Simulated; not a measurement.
EuMg2Bi2

Computed with an electronic-structure code (plane waves, PAW, 420 eV cutoff): PBE+U (U_eff = 6 eV on Eu 4f), scalar-relativistic, collinear spin, 6×6×4 k-mesh, Gaussian smearing of 0.05 eV. The datasets are the program's generated set soft_2.

```yaml
crystal:
  lattice:
    - [4.84466, 0.00000, 0.00000]
    - [-2.42233, 4.19559, 0.00000]
    - [0.00000, 0.00000, 7.91306]
  atoms:
    - { symbol: Eu, position: [0.00000, 0.00000, 0.00000] }
    - { symbol: Mg, position: [0.66667, 0.33333, 0.62722] }
    - { symbol: Mg, position: [0.33333, 0.66667, 0.37278] }
    - { symbol: Bi, position: [0.66667, 0.33333, 0.24894] }
    - { symbol: Bi, position: [0.33333, 0.66667, 0.75106] }
```

The chain of runs began from a measured cell (COD), expanded in volume.

Magnetic state: ferromagnetic, site spin moments Eu 6.96 μB.

The cell is relaxed to zero pressure at this level.

The cell has space group P-3m1 (read at 0.01 Å). In it the stress is -0.02, -0.02, 0.03, 0.00, 0.00, 0.00 GPa and the largest force component 0.001 eV/Å. Each change below starts from this cell, without further relaxation. Stress is in GPa, positive in compression, in the order xx, yy, zz, yz, xz, xy; energies are counted from the cell above.

Question: One atom was moved along a Cartesian axis, and these forces appeared. Which atom, and about how far?
| atom | Fx (eV/Å) | Fy | Fz |
| --- | --- | --- | --- |
| Eu1 | 0.000 | 0.136 | -0.022 |
| Mg2 | 0.000 | 0.009 | -0.004 |
| Mg3 | 0.000 | 0.281 | 0.027 |
| Bi4 | 0.000 | -0.454 | 0.001 |
| Bi5 | 0.000 | 0.028 | -0.002 |

Answer: Atom 4 (Bi) is moved by 0.12 Å along y; the energy changes by 27.7 meV per cell.

Question: What stress follows from an engineering strain of -2 % in xy, atoms carried along?

Answer: 0.00, 0.00, 0.04, 0.01, 0.15, 0.52 GPa; the energy changes by 5.2 meV per cell.
```
atom  Fx (eV/Å)      Fy      Fz
 Eu1      0.000   0.000   0.000
 Mg2     -0.049  -0.002  -0.001
 Mg3      0.049   0.002   0.001
 Bi4     -0.029  -0.001   0.000
 Bi5      0.029   0.001   0.000
```
The change of the stress over the strain gives a clamped-atom stiffness of about 26 GPa for this component.
In a harmonic crystal the energy would rise by V(½Cε² − σ₀ε), with σ₀ the stress of the unstrained cell, = 5.2 meV, which matches.

Question: All atoms and the cell are disturbed at random:
```xyz
5
Lattice="4.8250 0.0130 0.0129 -2.4012 4.1925 -0.0555 0.0211 -0.0924 7.9068" Properties=species:S:1:pos:R:3 pbc="T T T"
Eu   -0.0225   -0.1564    0.0870
Mg    2.3873    1.3430    4.9630
Mg    0.0543    2.7962    2.8519
Bi    2.4816    1.4760    1.9868
Bi   -0.0110    2.7674    5.8399
```
Give the energy change, the stress and the forces.

Answer: 105.8 meV per cell; stress 0.65, 0.45, 0.66, 0.16, -0.20, -0.22 GPa. The gap on the mesh goes from 0.19 eV to 0.21 eV. Spin moments: Eu 6.94 μB.
```tsv
atom	Fx (eV/Å)	Fy	Fz
Eu1	0.059	0.440	-0.411
Mg2	0.074	0.064	0.044
Mg3	0.010	0.201	0.242
Bi4	-0.144	-0.548	-0.096
Bi5	0.001	-0.157	0.221
```

These numbers lack spin–orbit coupling. The run wasn't fully tested for a lower electronic state. Site moments are of spin, integrated over atomic spheres. Spin–orbit coupling shifts the heavy anion's p levels by more than this gap and may close it. Only parallel moments were tried, so the real magnetic order may be another. The relaxed cell is 4 % larger in volume than the cell of this structure in the Crystallography Open Database (30.90 Å³/atom, 2011).

The response to the Bi displacement follows the bonding of a layered Zintl phase, with Eu²⁺ between polar covalent Mg-Bi sheets. Mg3, bonded to Bi4 within the buckled sheet, takes up the largest share of the restoring force, and Eu about half as much. Part of that difference is geometric, as the Eu-Bi contacts are more steeply inclined to the motion. Mg2 barely responds although it is also a close neighbour, because its bond to Bi4 lies along z and is bent rather than stretched.

Under shear, Eu stays force-free because it sits on an inversion centre, while Mg and Bi feel internal forces; letting them relax would lower the stiffness of 26 GPa. The accompanying xz stress is the coupling allowed by trigonal symmetry.

The Eu moment hardly changes under the random distortion, as expected for a localised, half-filled 4f shell. Experiment finds antiferromagnetic order with Eu planes alternating along the stacking axis, which a cell with a single Eu atom cannot represent.

Cost: 4 timed runs behind this (inputs of 5 atoms) needed 19 to 45 s of wall time each, on 4 threads of Arm Neoverse V2. Launch command: `dft run input.yaml --threads 4 --pin off --max-ram 7168MiB --backend cpu --events-out ev --progress --plain --runs-dir out`. The hosts were shared, so the times are rough. The program was a development build.
